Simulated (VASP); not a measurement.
Write the native input for VASP 6.6.1 that does the following.

```
Task                   : band structure
Functional             : RPBE
Potentials or basis    : VASP PAW PBE potentials, release 64 (Ce, Rh_pv, B)
Cutoff                 : 520 eV
k mesh                 : 6 × 6 × 9
Occupations            : fermi-dirac, width 0.05 eV
Spin                   : collinear spin, ferromagnetic start
Starting moments       : [1.0, 0.6, 0.6, 0.6, 0.0, 0.0] μB
Further INCAR settings : ALGO = Normal; EDIFF = 1e-06
```

The structure of CeB2Rh3 lies in POSCAR:

```
CeB2Rh3
1.0
    5.4990000000      0.0000000000      0.0000000000
   -2.7495000000      4.7622736954      0.0000000000
    0.0000000000      0.0000000000      3.0850000000
Ce Rh B
1 3 2
Direct
    0.0000000000      0.0000000000      0.0000000000
    0.0000000000      0.5000000000      0.5000000000
    0.5000000000      0.5000000000      0.5000000000
    0.5000000000      0.0000000000      0.5000000000
    0.6666666667      0.3333333333      0.0000000000
    0.3333333333      0.6666666667      0.0000000000
```

One way to write it, as run:

INCAR

```
PREC = Accurate
ENCUT = 520
EDIFF = 1E-6
ISMEAR = -1
SIGMA = 0.05
LREAL = False
LASPH = True
NELM = 120
ALGO = Normal
ISIF = 2
LWAVE = False
LCHARG = False
ISPIN = 2
MAGMOM = 1 0.6 0.6 0.6 0 0
LORBIT = 11
LMAXMIX = 6
GGA = RP
```

KPOINTS

```
Automatic mesh
0
Gamma
  6 6 9
```

KPOINTS_OPT

```
path GMKGALHA,LM,KH
15
line-mode
reciprocal
 0.0000000000  0.0000000000  0.0000000000  G
 0.5000000000  0.0000000000  0.0000000000  M

 0.5000000000  0.0000000000  0.0000000000  M
 0.3333333333  0.3333333333  0.0000000000  K

 0.3333333333  0.3333333333  0.0000000000  K
 0.0000000000  0.0000000000  0.0000000000  G

 0.0000000000  0.0000000000  0.0000000000  G
 0.0000000000  0.0000000000  0.5000000000  A

 0.0000000000  0.0000000000  0.5000000000  A
 0.5000000000  0.0000000000  0.5000000000  L

 0.5000000000  0.0000000000  0.5000000000  L
 0.3333333333  0.3333333333  0.5000000000  H

 0.3333333333  0.3333333333  0.5000000000  H
 0.0000000000  0.0000000000  0.5000000000  A

 0.5000000000  0.0000000000  0.5000000000  L
 0.5000000000  0.0000000000  0.0000000000  M

 0.3333333333  0.3333333333  0.0000000000  K
 0.3333333333  0.3333333333  0.5000000000  H
```

Potentials or basis: VASP PAW PBE potentials, release 64 (Ce, Rh_pv, B).

Command:

```console
$ cat potpaw_PBE.64/Ce/POTCAR potpaw_PBE.64/Rh_pv/POTCAR potpaw_PBE.64/B/POTCAR > POTCAR
$ mpirun -np 1 vasp_std > vasp.out
```

It gave:

The pressure is 3.5 GPa and the band gap along the path is none (metal or under the smearing width). The net moment is 0.79 μB per cell and the site moments are Ce +0.70; Rh -0.01; B -0.00 μB. The valence electrons inside the program's atomic spheres are Ce 9.76; Rh 13.96; B 1.73.

Caveat: the magnetic or orbital state may not be the lowest; the PAW data sets were made with another functional, which shifts forces and pressure a little; spin-orbit coupling is left out, which moves the levels of the heavy elements; without U or exact exchange the f levels are misplaced, which can close gaps and shift moments and volumes.

Run time: 9.4 min on 1 thread of Intel(R) Xeon(R) 6975P-C (Granite Rapids), on a shared host, peak memory 0.45 GiB.
